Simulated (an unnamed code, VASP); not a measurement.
# BP in two plane-wave programs, part 2 of 2

Aim: how closely do two programs agree when they are given the same cell, functional and k mesh? The cell is taken from a series of runs on this material, whose earlier steps may have relaxed, scaled, displaced or heated it; both programs get it as it stands.

VASP 6.6.1 and the unnamed code.

So far. Step 5 (unnamed code: single point, LDA, pair 2): The run ends at a pressure of 0.14 GPa.

### 6. VASP: single point, LDA, pair 2 (continued)

Level of this step: LDA; plane waves and PAW (B, P) (VASP).

Numbers of over 12 decimals in the logs are rounded to 6 here.

From OUTCAR (step 6):

```text
  Total        0.3567130      0.3567130     -0.7808369      0.0000000     -0.0000000      0.0000000
  in kB       25.2664654     25.2664654    -55.3077308      0.0000000     -0.0000000      0.0000000
  external PRESSURE =      -1.5916000 kB  Pullay stress =       0.0000000 kB

 POSITION                                       TOTAL-FORCE (eV/Angst)
 -----------------------------------------------------------------------------------
      0.00000      0.00000      0.00000         0.000000      0.000000      0.000000
      3.33543      3.33543      3.43104        -0.000000     -0.000000     -0.000000
 -----------------------------------------------------------------------------------
    total drift:                                0.000000      0.000000     -0.000000

  FREE ENERGIE OF THE ION-ELECTRON SYSTEM (eV)
  ---------------------------------------------------
  free  energy   TOTEN  =       -14.3910433303 eV

  energy  without entropy=      -14.3910433303  energy(sigma->0) =      -14.39104333

[... 1 part as in an earlier step ...]

[... 2 further parts left out ...]
[key lines of the parts left out:]
E-fermi :   8.3819
```

The run ends at a pressure of -0.16 GPa.

### 7. Comparison

The two programs side by side:

```
              quantity  unnamed  VASP  difference
        pressure (GPa)    0.14  -0.16       +0.30
gap on the k mesh (eV)   0.967  0.971      -0.004
```

A gap on the mesh is an upper bound, since the band edges may lie between its points.

### 8. VASP: single point, LDA, pair 3

A single point takes one fixed geometry, so differences don't come from the geometry; what else differs is listed under the comparison. The cell compared in this pair holds 23.74 Å³, against 22.62 Å³ for the pair before.

Input file INCAR:

```
SYSTEM = BP
PREC = Accurate
ENCUT = 500
EDIFF = 1E-06
NELM = 120
ISMEAR = -1
SIGMA = 0.02
LREAL = .FALSE.
ALGO = Normal
GGA = PW92
NBANDS = 10
LORBIT = 11
LWAVE = .FALSE.
LCHARG = .FALSE.
ISIF = 2
LASPH = .TRUE.
GGA_COMPAT = .FALSE.
EFERMI = MIDGAP
```

Input file POSCAR:

```
BP
1.0
    0.0000000000      2.2916900000      2.2599383901
    2.2916900000      0.0000000000      2.2599383901
    2.2916900000      2.2916900000      0.0000000000
B P
1 1
Direct
    0.0000000000      0.0000000000      0.0000000000
    0.7500000000      0.7500000000      0.7500000000
```

Input file KPOINTS:

```
Automatic mesh
0
Gamma
8 8 8
0 0 0
```

The projector-augmented-wave data sets are B and P (LDA family, release 64).

The run is started by

```console
mpirun -np 1 vasp_std
```

Output:

```text
[... set-up lines as in an earlier step ...]
 entering main loop
       N       E                     dE             d eps       ncg     rms          rms(c)
DAV:   1     0.703198767216E+01    0.70320E+01   -0.38649E+03  1188   0.689E+02
DAV:   2    -0.145352081651E+02   -0.21567E+02   -0.20398E+02  1596   0.107E+02
DAV:   3    -0.151574631677E+02   -0.62226E+00   -0.62109E+00  1438   0.170E+01
DAV:   4    -0.151602025755E+02   -0.27394E-02   -0.27391E-02  1492   0.131E+00
[...]
DAV:  10    -0.143706090770E+02    0.15115E-05   -0.14387E-04  1322   0.721E-02    0.325E-02
DAV:  11    -0.143706111682E+02   -0.20912E-05   -0.52986E-06  1528   0.130E-02    0.344E-02
DAV:  12    -0.143706107755E+02    0.39272E-06   -0.19483E-06   748   0.626E-03
   1 F= -.14370611E+02 E0= -.14370611E+02  d E =-.420479E-13
```

From OUTCAR (step 8):

```text
  Total       -1.3426851     -1.3426851     -0.8080876      0.0000000     -0.0000000     -0.0000000
  in kB      -90.6246672    -90.6246672    -54.5419523      0.0000000     -0.0000000     -0.0000000
  external PRESSURE =     -78.5970956 kB  Pullay stress =       0.0000000 kB

 POSITION                                       TOTAL-FORCE (eV/Angst)
 -----------------------------------------------------------------------------------
      0.00000      0.00000      0.00000        -0.000000     -0.000000     -0.000000
      3.43754      3.43754      3.38991         0.000000      0.000000      0.000000
 -----------------------------------------------------------------------------------
    total drift:                               -0.000000     -0.000000     -0.000000

  FREE ENERGIE OF THE ION-ELECTRON SYSTEM (eV)
  ---------------------------------------------------
  free  energy   TOTEN  =       -14.3706107755 eV

  energy  without entropy=      -14.3706107755  energy(sigma->0) =      -14.37061078

[... 1 part as in an earlier step ...]

[... 2 further parts left out ...]
[key lines of the parts left out:]
E-fermi :   7.8230
```

The run ends at a pressure of -7.86 GPa.

### 9. The unnamed code: single point, LDA, pair 3

The same cell, functional (in two slightly different forms), mesh and smearing now go to the unnamed code, which takes its cutoff from its data sets.

The cell is taken from a series of runs on this material, whose earlier steps may have relaxed, scaled, displaced or heated it; both programs get it as it stands.

Input file input.yaml:

```yaml
crystal:
  lattice:
    - [0.0, 2.29169, 2.2599383901]
    - [2.29169, 0.0, 2.2599383901]
    - [2.29169, 2.29169, 0.0]
  atoms:
    - { symbol: B, position: [0.0, 0.0, 0.0] }
    - { symbol: P, position: [0.75, 0.75, 0.75] }
kpoints:
  mp_grid: { grid: [8, 8, 8] }
  band_path:
    path:
      - [[0.0, 0.0, 0.0], [0.0, 0.5, 0.5], [0.25, 0.75, 0.5], [0.0, 0.5, 0.0], [0.0, 0.0, 0.0], [0.5, 0.5, 0.0], [0.37905653, 0.62094347, 0.0]]
      - [[-0.37905653, 0.37905653, 0.0], [0.0, 0.0, 0.0]]
      - [[0.0, 0.5, 0.5], [-0.25811306, 0.5, 0.24188694]]
      - [[0.5, 0.74188694, 0.24188694], [0.5, 0.5, 0.0]]
    npoints: 10
hamiltonian:
  xc: lda
scf:
  occupations: { method: fermi_dirac, width: 0.02 }
  n_extra_bands: 30
output:
  eigenvalues: true
  forces: true
  stress: true
  fatbands: true
```

The run is started by

```console
dft run input.yaml --threads 14 --pin off --max-ram 73728MiB --backend cpu --events-out ev --progress --plain --runs-dir out
```

Output:

```text
[...]
Crystal: 2 atoms, lattice volume = 23.738 Å³
Basis set: ecut = 420 eV, 459 PW (Γ)
Bands: 34, of which v1, the nominal top of the filled ones, is band 4 counted from 1 (3 counted from 0)
Symmetry: 8 space group operations
[...]
k-points: 59 of 512 (time reversal used)
[...]
--- Band table (eV; the first three rows and the last of 59) ---
  k-point 0: bands = [-6.4143, 8.7981, 8.7981, 8.9306, 12.1432, 12.2212, 12.2212, 15.9489, ... 26 higher]
  k-point 1: bands = [-6.1374, 7.0164, 8.3706, 8.4748, 12.6477, 12.7925, 12.7942, 16.7429, ... 26 higher]
  k-point 2: bands = [-5.3254, 4.0682, 7.6773, 7.8120, 12.7152, 13.5131, 13.5631, 18.1747, ... 26 higher]
  k-point 58: bands = [-1.5836, 0.5192, 4.6998, 4.6998, 10.0700, 10.2750, 20.6303, 20.6303, ... 26 higher]
[key lines of the parts left out:]
SCF converged after 6 iterations
Free energy (F): -876.606096 eV
Fermi energy:    9.436391 eV
P = ⅓ Tr σ = -7.6132 GPa (-76.132 kbar)
```

Run time: 1.7 s. Hardware: 14 threads of Arm Neoverse V2, shared host; peak memory 0.41 GiB.

### 10. Differences

Compared:

```
              quantity  unnamed  VASP  difference
        pressure (GPa)   -7.61  -7.86       +0.25
gap on the k mesh (eV)   1.025  1.029      -0.004
```

A gap on the mesh is an upper bound, since the band edges may lie between its points.

### 11. Outcome

| Quantity | Value |
| --- | --- |
| difference in gap on the k mesh (single point, LDA, pair 1) | -0.0036 eV |
| difference in gap on the k mesh (single point, LDA, pair 2) | -0.0038 eV |
| difference in gap on the k mesh (single point, LDA, pair 3) | -0.0038 eV |

What this shows: The difference in gap on the k mesh is -0.0038 eV (single point, LDA, pair 3), within the 0.08 eV picked in this series as the mark of a large difference. 5 further pairs of this series are not shown here. How closely two codes agree says nothing of how well the functional describes the real material.

[Lines on the potential files, build, host, timing and source positions are cut from VASP's logs without a mark.]

[Logs are printed without paths, hosts, clocks, repeated set-up lines and the standing remarks that a program may print on its own settings, such as how far it seeks lower states.]

[Hosts, paths, dates, database ids (printed as entryN), source tags and the programs' standing remarks are cut or masked in the printed files.]

[VASP runs that did not converge can be left out without a line of their own.]
